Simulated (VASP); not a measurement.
WO3:

```xyz
8
Lattice="5.3031 0.0000 0.0000 0.0000 5.3031 0.0000 0.0000 0.0000 3.9348" Properties=species:S:1:pos:R:3 pbc="T T T"
W     2.6515    0.0000    3.6735
W     0.0000    2.6515    0.2613
O     1.3258    3.9773    0.0000
O     3.9773    3.9773    0.0000
O     3.9773    1.3258    0.0000
O     1.3258    1.3258    0.0000
O     2.6515    0.0000    1.9438
O     0.0000    2.6515    1.9910
```

* Program: VASP 6.6.1
* Task: relaxation of cell and atoms
* Functional: PBEsol
* Potentials or basis: VASP PAW PBE potentials, release 64 (W_sv, O)
* Cutoff: 600 eV
* k mesh: 5 × 5 × 7
* Occupations: fermi-dirac, width 0.05 eV
* Spin: no spin polarisation

At the start: pressure 4.4 GPa; volume 13.83 Å³/atom.

Q: Where does the relaxation end?

A: Over 13 steps the energy falls by 7.7 meV/atom and the volume is 13.93 Å³/atom (+0.7 %); space group P4/nmm (No. 129, to 0.05 Å).

The path:
```csv
step,energy change (eV),largest force (eV/Å),pressure (GPa),volume (Å³)
1,0.0000,1.4061,4.42,110.66
2,0.5357,2.5892,-11.70,116.86
3,-0.0503,0.1172,0.11,111.89
4,-0.0506,0.0651,0.38,111.80
5,-0.0506,0.0874,0.47,111.78
6,-0.0534,0.2480,-1.49,112.50
7,-0.0556,0.1407,-0.71,112.21
8,-0.0600,0.1059,-0.25,111.70
9,-0.0610,0.0849,0.09,111.35
10,-0.0605,0.1670,-0.25,111.42
11,-0.0611,0.0429,0.00,111.37
12,-0.0613,0.0322,-0.01,111.38
13,-0.0615,0.0025,-0.01,111.42
```

Final structure:
```xyz
8
Lattice="5.3361 0.0000 0.0000 0.0000 5.3361 0.0000 0.0000 0.0000 3.9129" Properties=species:S:1:pos:R:3 pbc="T T T"
W     2.6681    0.0000    3.6822
W     0.0000    2.6681    0.2307
O     1.3340    4.0021    0.0000
O     4.0021    4.0021    0.0000
O     4.0021    1.3340    0.0000
O     1.3340    1.3340    0.0000
O     2.6681    0.0000    1.9100
O     0.0000    2.6681    2.0029
```

Caveat: the PAW data sets were made with another functional, which shifts forces and pressure a little.

Cost: the PBEsol cell relaxation behind this (8 atoms in its input) took 11 min of wall time on one MPI rank of Intel Xeon Platinum 8488C (Sapphire Rapids). The command was `mpirun -np 1 vasp_std > vasp.out`. The host was shared with other jobs, which can slow a run.
